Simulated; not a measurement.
Runs of the program on SrCo2As2. The structure is tetragonal, space group I4/mmm (No. 139). The conventional cell has a = 3.982 Å, b = 3.982 Å, c = 11.449 Å, α = 90.00°, β = 90.00°, γ = 90.00°. Sr (site symmetry 4/mmm) is surrounded by 8 As at 3.29 Å and 8 Co at 3.49 Å. As (site symmetry 4mm) is surrounded by 4 Co at 2.30 Å. Around Co (site symmetry -4m2) lie 4 As at 2.30 Å. The cell is a database's computed one.

```csv
spin,k mesh,gap on the mesh (eV),pressure (GPa),moment (μB),largest force (eV/Å)
"collinear, antiferromagnetic start",9 × 9 × 9,none,-2.6,1.11,0.26
"collinear, random start",9 × 9 × 9,none,-2.6,1.11,0.26
"non-collinear, random start",7 × 7 × 7,none,-2.5,1.22,(a)
"collinear, ferromagnetic start",9 × 9 × 9,none,-2.6,1.11,0.26
"collinear, ferrimagnetic start",9 × 9 × 9,none,-2.6,1.11,0.26
off,9 × 9 × 9,none,-2.9,-,0.27
```

Alike in all rows: task single point; level PBEsol; potentials or basis built-in PAW; cell as given; cutoff (eV) 420; smearing fermi-dirac 0.05 eV.

Task: Estimate the missing entries.

Result: (a) 0.25.

Caveats: the PAW data sets come from PBE, with cores solved anew for the run's functional, which leaves a small shift of forces and pressure; the starting moments weren't kept (some runs).

A k mesh can miss the band edges, and the runs leave out spin-orbit coupling on As, Sr.

A gap of «none» marks a metal or a gap under the smearing width.

Time and hardware: 6 timed runs behind this (PBEsol single point; inputs of 5 atoms) needed 3.3 to 26 s of wall time each (median 21 s), on 2 threads of AMD EPYC 9R45 (Zen 5). Launch command: `dft run input.yaml --threads 2 --pin off --max-ram 5632MiB --backend cpu --events-out ev --progress --plain --runs-dir out`. The hosts were shared, so the times are rough. The program was a development build.
